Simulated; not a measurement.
Runs of the program on TiP. The structure is hexagonal, space group P6_3/mmc (No. 194). The conventional cell has a = 4.234 Å, b = 4.234 Å, c = 4.871 Å, α = 90.00°, β = 90.00°, γ = 120.00°. Around Ti (site symmetry -6m2) lie 5 P at 2.44 Å. Around P (site symmetry -6m2) lie 5 Ti at 2.44 Å. The cell comes from a database or a generator and needn't be the stable form of this composition.

```csv
task,level,U,k mesh,cutoff (eV),points for each segment of the path,hubbard projectors,double counting,mesh quality,gap on the mesh (eV),pressure (GPa)
band structure,PBEsol,-,4 × 4 × 3,420,14,-,-,coarse,none,(a)
projected density of states,PBEsol+U,Ti d U = 2 eV,7 × 7 × 6,420,-,ortho-atomic (the default),fll (the default),not flagged,none,(b)
projected density of states,PBEsol+U,Ti d U = 5 eV,7 × 7 × 6,420,-,ortho-atomic (the default),fll (the default),not flagged,none,1.7
projected density of states,PBEsol,-,7 × 7 × 6,420,-,-,-,not flagged,none,-3.5
band structure,r2SCAN,-,7 × 7 × 6,500,14,-,-,not flagged,none,-0.8
```

Alike in all rows: potentials or basis built-in PAW; no spin polarisation; cell as given; smearing fermi-dirac 0.05 eV.

Problem. Fill in the values left out.

Solution. (a) -3.8; (b) -1.7.

Caveats: some runs use coarse meshes; the PAW data sets come from PBE, with cores solved anew for the run's functional, which leaves a small shift of forces and pressure; U without spin polarisation on a metal has little footing (some runs); the U is typed as a test and isn't derived for this compound (some runs).

A k mesh can miss the band edges.

A gap of «none» marks a metal or a gap under the smearing width.

Not every run made on this cell is shown here.

Timing: 5 timed runs behind this (inputs of 4 atoms) took 6.4 to 15 s of wall time each (median 11 s), on 2 threads of Arm Neoverse V2 or Intel Xeon at 2.5 GHz (Skylake/Cascade Lake). Of these: PBEsol band structure, 6.4 s; r2SCAN band structure, 10 s. Launch command: `dft run input.yaml --threads 2 --pin off --max-ram 5632MiB --backend cpu --events-out ev --progress --plain --runs-dir out`. This isn't a like-for-like benchmark. The hosts were shared, and the program was a development build.
